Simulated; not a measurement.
Calculated quadrupolar parameters for Ti5Ge3

The cell is a structure deposited in the COD, atoms as given.

Space group P6_3/mcm (No. 193); a = 7.5370, c = 5.2230 Å, γ = 120.00°.

| site | Wyckoff | site symmetry | x | y | z |
| --- | --- | --- | --- | --- | --- |
| Ti1 | 4d | 3.2 | 0.3333 | 0.6667 | 0.0000 |
| Ti5 | 6g | m2m | 0.2300 | 0.0000 | 0.2500 |
| Ge | 6g | m2m | 0.6000 | 0.0000 | 0.2500 |

One atom of each set is listed.

All values are calculated (DFT, PBE, plane waves and PAW, scalar-relativistic, 420 eV cutoff, Γ-centred 5×5×7 k-points, Fermi–Dirac smearing 0.02 eV), not measured.

C_Q = eQV_zz/h, which is 24.18 MHz for Q = 1 b and V_zz = 10²¹ V/m²; η = (V_xx − V_yy)/V_zz.

Ti-49: I = 7/2, Q = 247.0 mb; ⁷³Ge: I = 9/2, Q = -196.0 mb. Nuclear quadrupole moments: year-2017 set (Pyykkö).

```json
{"site": "Ti1", "atoms": "4", "first shell": "2 Ti at 2.61 Å, 6 Ge at 2.65 Å", "V_xx, V_yy, V_zz (10²¹ V/m²)": "1.02, 1.02, -2.03", "η": "0.00", "C_Q (MHz)": "-12.1"}
{"site": "Ti5", "atoms": "6", "first shell": "5 Ge at 2.62–2.91 Å, 10 Ti at 3.00–3.25 Å", "V_xx, V_yy, V_zz (10²¹ V/m²)": "1.40, 1.78, -3.18", "η": "0.12", "C_Q (MHz)": "-19.0"}
{"site": "Ge", "atoms": "6", "first shell": "9 Ti at 2.62–2.91 Å, 2 Ge at 3.02 Å", "V_xx, V_yy, V_zz (10²¹ V/m²)": "-0.079, -9.30, 9.38", "η": "0.98", "C_Q (MHz)": "-44.5"}
```

An axis of threefold or higher order runs through Ti1, so V_zz lies along it and η is zero.

The largest force is 0.9 eV/Å, so the atoms aren't at the calculated equilibrium and relaxing them would move these values. With no gap above 0.1 eV, as in a metal, the gradients converge slowly in k; expect changes of a tenth or more on a denser mesh. Where η is near 1 the sign of V_zz means little.

Cost: the run behind this (16 atoms in its input) needed 12 s on 4 threads of Intel Xeon Platinum 8375C (Ice Lake), with a peak memory of 1.3 GiB. Launch command: `dft run input.yaml --threads 4 --pin off --max-ram 8192MiB --backend cpu --events-out ev --progress --plain --runs-dir out`. The host was shared, so the time is rough. The program was a development build.
